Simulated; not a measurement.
TiNi:

```
Ni Ti
1.0
     2.98807    0.00000    0.00000
     0.00000    2.98807    0.00000
     0.00000    0.00000    2.98807
Ni Ti
1 1
Cartesian
  0.0000 0.0000 0.0000
  1.4940 1.4940 1.4940
```

The cell comes from a database or a generator and needn't be the stable form of this composition.

```yaml
Program: an electronic-structure code
Task: relaxation of cell and atoms
Functional: RPBE
Potentials_or_basis: all-electron LAPW, scalar-relativistic
Basis_error_allowed: 0.001 eV/atom
k_mesh: 9 × 9 × 9
Occupations: fermi-dirac, width 0.05 eV
Spin: collinear spin, ferromagnetic start
Starting_moments: "[1.0, 1.0] μB"
```

At the start: volume 13.34 Å³/atom.

Question: Where does the relaxation end?

Answer: Over 4 steps the energy falls by 16.0 meV/atom and the volume is 14.01 Å³/atom (+5.0 %); space group Pm-3m (No. 221, to 0.05 Å); moment 0.00 μB per cell.

Step by step:
| step | energy change (eV) | largest force (eV/Å) | volume (Å³) |
| --- | --- | --- | --- |
| 1 | 0.0000 | 0.0000 | 26.68 |
| 2 | -0.0320 | 0.0000 | 27.94 |
| 3 | -0.0321 | 0.0000 | 28.01 |
| 4 | -0.0321 | 0.0000 | 28.01 |

Final structure:
```
CELL_PARAMETERS angstrom
3.03700 0.00000 0.00000
0.00000 3.03700 0.00000
0.00000 0.00000 3.03700
ATOMIC_POSITIONS crystal
Ni 0.00000 0.00000 0.00000
Ti 0.50000 0.50000 0.50000
```

Caveat: the starting moments weren't kept.

The RPBE cell relaxation behind this (2 atoms in its input) needed 40 s of wall time on 2 threads of Arm Neoverse V1, with a peak memory of 0.44 GiB. Command: `dft run input.yaml --threads 2 --pin off --max-ram 6144MiB --backend cpu --events-out ev --progress --plain --runs-dir out`. The host was shared, and the program was a development build.
